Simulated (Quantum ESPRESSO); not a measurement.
Wanted: the native input for a Quantum ESPRESSO 7.5 run.

- Task: single point
- Functional: PBE
- Potentials or basis: SSSP 1.3 efficiency PBE
- Cutoff: 748 eV
- Density cutoff: 5987 eV
- k mesh: 9 × 9 × 9
- Occupations: fermi-dirac, width 0.05 eV
- Spin: no spin polarisation
- Mixing beta: 0.5
- Most SCF iterations: 120
- SCF threshold: 4e-10 Ry

Crystal: AsP.

```xyz
2
Lattice="1.8426 1.0638 3.3263 -1.8426 1.0638 3.3263 0.0000 -2.1277 3.3263" Properties=species:S:1:pos:R:3 pbc="T T T"
P     0.0773   -0.1267    7.7307
As   -0.0773    0.1267    2.2482
```

The cell comes from a database or a generator and needn't be the stable form of this composition.

These files were run (other wordings do the same):

pw.in

```
&CONTROL
  calculation = 'scf'
  prefix = 'pwscf'
  outdir = './tmp'
  pseudo_dir = './pseudo'
  tprnfor = .true.
  tstress = .true.
  disk_io = 'low'
/
&SYSTEM
  ibrav = 0
  nat = 2
  ntyp = 2
  ecutwfc = 55
  ecutrho = 440
  nbnd = 10
  occupations = 'smearing'
  smearing = 'fd'
  degauss = 0.00367493
/
&ELECTRONS
  conv_thr = 4d-10
  electron_maxstep = 120
  mixing_beta = 0.5
/
ATOMIC_SPECIES
P     30.9738 P.pbe-n-rrkjus_psl.1.0.0.UPF
As    74.9216 As.pbe-n-rrkjus_psl.0.2.UPF
CELL_PARAMETERS angstrom
   1.8426322200    1.0638442100    3.3262746300
  -1.8426322200    1.0638442100    3.3262746300
   0.0000000000   -2.1276884100    3.3262746300
ATOMIC_POSITIONS crystal
P      0.7758433700    0.7338812100    0.8143981900
As     0.2241566300    0.2661187900    0.1856018100
K_POINTS automatic
9 9 9 0 0 0
```

pp_density.in

```
&INPUTPP
  prefix = 'pwscf'
  outdir = './tmp'
  filplot = 'density.dat'
  plot_num = 0
/
&PLOT
  nfile = 1
  filepp(1) = 'density.dat'
  iflag = 3
  output_format = 6
  fileout = 'density.cube'
/
```

pp_potential.in

```
&INPUTPP
  prefix = 'pwscf'
  outdir = './tmp'
  filplot = 'potential.dat'
  plot_num = 11
/
&PLOT
  nfile = 1
  filepp(1) = 'potential.dat'
  iflag = 3
  output_format = 6
  fileout = 'potential.cube'
/
```

Potentials or basis: SSSP 1.3 efficiency PBE.

Launch:

```console
$ OMP_NUM_THREADS=1 pw.x -in pw.in > pw.out
$ OMP_NUM_THREADS=1 pp.x -in pp_density.in > pp_density.out
$ OMP_NUM_THREADS=1 pp.x -in pp_potential.in > pp_potential.out
```

Results of the run:

```yaml
Pressure: 4.1 GPa
Largest_force: 2.076 eV/Å
Band_gap_on_the_k_mesh: none (metal or under the smearing width)
```

Caveat: forces of over 1 eV/Å show positions far from the minimum, so gaps and moduli don't describe the material at rest.

Wall time 65 s on 1 thread of AMD EPYC 9R14 (Zen 4) (shared host), peak memory 0.29 GiB.
